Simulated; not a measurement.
The cell of AlGaN₂ is invented: random cell by space group and Wyckoff sites (Pmmm, No. 47). Its size is a rough estimate.

```cif
data_structure
_symmetry_space_group_name_H-M 'Pmmm'
_symmetry_Int_Tables_number 47
_cell_length_a 3.6082
_cell_length_b 3.7388
_cell_length_c 4.2845
_cell_angle_alpha 90.000
_cell_angle_beta 90.000
_cell_angle_gamma 90.000
_cell_volume 57.80
loop_
_atom_site_label
_atom_site_type_symbol
_atom_site_symmetry_multiplicity
_atom_site_Wyckoff_symbol
_atom_site_fract_x
_atom_site_fract_y
_atom_site_fract_z
_atom_site_occupancy
Al1 Al 1 c 0.00000 0.00000 0.50000 1
Ga1 Ga 1 g 0.00000 0.50000 0.50000 1
N1 N 2 q 0.00000 0.00000 0.83644 1
```

All numbers below come from DFT PBE, scalar-relativistic, plane waves, PAW. Cutoff 420 eV, Gaussian smearing, Γ-centred meshes. Cell and atoms relax first on a coarse mesh and then on a finer one. In between, the cell is made exact in the group found at 0.06 Å. In metals the finer mesh still leaves noise of several meV/atom or more. The steps can't lower the symmetry of their start. No spin polarisation in the relaxation; trial moments died out in a coarse test.

A guess keeps its type if space group and coordination stay and the shape of the cell changes little (axis ratios within about 15 %, angles within 6°); the volume may change.

Task: Will the relaxed cell still be of the starting type?

Result: It doesn't keep its type. The symmetry stays Pmmm (No. 47). The volume per atom grows by 32.2 %, from 14.4 to 19.1 Å³. The shortest distance goes from 1.40 Å (N–N) to 1.15 Å (N–N). Counting neighbours within 15 % of an atom's shortest distance, the start has Al 2, Ga 2, N 2 and the end Al 2, Ga 4, N 1. In detail, at the end around Al lie 2 N at 2.06 Å and 2 Ga at 2.64 Å; around Ga lie 2 Al at 2.64 Å and 2 Ga at 2.75 Å; N is surrounded by 1 N at 1.15 Å and 1 Al at 2.06 Å.

```yaml
crystal:
  lattice:
    - [2.75049, 0.00000, 0.00000]
    - [0.00000, 5.26198, 0.00000]
    - [0.00000, 0.00000, 5.27861]
  atoms:
    - { symbol: Al, position: [0.00000, 0.50000, 0.00000] }
    - { symbol: Ga, position: [0.00000, 0.50000, 0.50000] }
    - { symbol: N, position: [0.00000, 0.10929, 0.00000] }
    - { symbol: N, position: [0.00000, 0.89071, 0.00000] }
```

The last run used an 18×10×10 mesh (in the run's order of axes) for its 4-atom cell and Gaussian smearing of 0.10 eV. A structure relaxed within its symmetry needn't be a true minimum. Another cell of AlGaN2 relaxed alike, in P3m1 (a Materials Project cell), lies 1.31 eV/atom lower, so this cell isn't the stable form at this level.

Wall times with 4 atoms in the input, where recorded: PBE single point (3 runs), 1.6 to 6.2 s each; PBE cell relaxation (3 runs), 15 s to 2.2 min each. They ran on one thread of Intel Xeon 6975P-C (Granite Rapids). Launch command: `dft run input.yaml --threads 1 --pin off --max-ram 2560MiB --backend cpu --events-out ev --progress --plain --runs-dir out`. Each time covers all that its run computed. The hosts were shared, and the program was a development build.
